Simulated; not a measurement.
The cell is CdO₂H₂ (P-3m1) from a database of computed structures; cell and atoms were relaxed with r2SCAN+rVV10. Cd is surrounded by 6 O at 2.30 Å; H is surrounded by 1 O at 0.97 Å; O is surrounded by 1 H at 0.97 Å and 3 Cd at 2.30 Å.

Space group P-3m1 (No. 164). a = 3.502 Å, b = 3.502 Å, c = 4.569 Å, α = 90.00°, β = 90.00°, γ = 120.00°
```tsv
atom	site	symmetry	x	y	z
Cd	1a	-3m.	0.0000	0.0000	0.0000
H	2d	3m.	0.3333	0.6667	0.5469
O	2d	3m.	0.3333	0.6667	0.7582
```

The questions ask for values computed with an electronic-structure code on this geometry. (Simulation; spin polarisation is off.)

Task: What gap does LDA give, and where are the band edges?

Result: LDA gives an indirect gap of 1.58 eV, from M to Γ; the least direct gap is 1.96 eV at Γ.

Task: What does PBE give for the gap (12×12×6 mesh)?

Result: The PBE gap is indirect, 1.78 eV (M to Γ), below the direct gap of 2.15 eV at Γ. The gap differs by +0.20 eV from LDA's.

Task: How does the gap change from LDA to r2SCAN (12×12×6)?

Result: With r2SCAN the valence top lies at M and the conduction bottom at Γ, 2.31 eV higher; the smallest vertical gap, at Γ, is 2.69 eV. The gap differs by +0.72 eV from LDA's.

Task: How does the gap change from LDA to HSE06 (6×6×4)?

Result: With HSE06 the valence top lies at M and the conduction bottom at Γ, 3.43 eV higher; the smallest vertical gap, at Γ, is 3.85 eV. The gap differs by +1.85 eV from LDA's.

Task: How does the gap change from LDA to PBE0 (6×6×4)?

Result: With PBE0 the valence top lies at M and the conduction bottom at Γ, 4.15 eV higher; the smallest vertical gap, at Γ, is 4.57 eV. The gap differs by +2.57 eV from LDA's.

Task: What fraction of exact exchange does the dielectric-dependent hybrid take (1/ε∞ of PBE, averaged over directions)?

Result: 0.284.

The runs are scalar-relativistic, without spin-orbit coupling.

The meshes of the hybrids are coarse, so their gaps aren't converged to the digits shown.

Cost: 9 timed runs behind this (inputs of 5 atoms) needed 4.4 to 97 s of wall time each (median 54 s), on 4 threads of Arm Neoverse V1. For example: LDA single point, 4.4 s; PBE band structure, 4.9 s; r2SCAN single point, 10 s; r2SCAN+rVV10 relaxation, 54 s; PBE0 single point, 55 s; HSE06 single point, 56 s. Launch command: `dft run input.yaml --threads 4 --pin off --max-ram 5529MiB --backend cpu --events-out ev --progress --plain --runs-dir out`. This isn't a like-for-like benchmark. The hosts were shared with other jobs. The program was a development build.
